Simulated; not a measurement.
**Property card for TaS$_{2}$**

Computed with an electronic-structure code, DFT PBE+D3(BJ), scalar-relativistic, plane waves, PAW.

Cutoff 420 eV; k points 16×16×16 on the computed 3-atom cell (Γ-centred); Gaussian smearing, width 0.10 eV; no spin polarisation.

The structure is relaxed at this level of theory with its symmetry kept. This form isn't the usual stable structure of the compound.

```yaml
crystal:
  lattice:
    - [0.00000, 6.03484, 2.84876]
    - [1.65525, 0.00000, 2.84876]
    - [1.65525, 6.03484, 0.00000]
  atoms:
    - { symbol: Ta, position: [0.92557, 0.92557, 0.07443] }
    - { symbol: S, position: [0.38906, 0.12937, 0.87063] }
    - { symbol: S, position: [0.12937, 0.38906, 0.61094] }
```

```
Space group                                       : Fmm2 (No. 42)
Volume per atom                                   : 18.97 Å³
Kohn–Sham band gap                                : none (metal)
Density of states at the Fermi level              : 2.31 states/eV per cell
Löwdin character within 0.5 eV of the Fermi level : Ta 5d 69 %, S 3p 25 %
Bader charges (e)                                 : Ta (1 in the cell) 1.74, S (2 in the cell) -0.87
```

Spin-orbit coupling is left out, which matters for the bands of heavy elements. Spin polarisation was left out, and a magnetic state may lie lower.

Cost: 1 run of about 4.2 core-minutes, on Arm Neoverse V2 (shared hosts).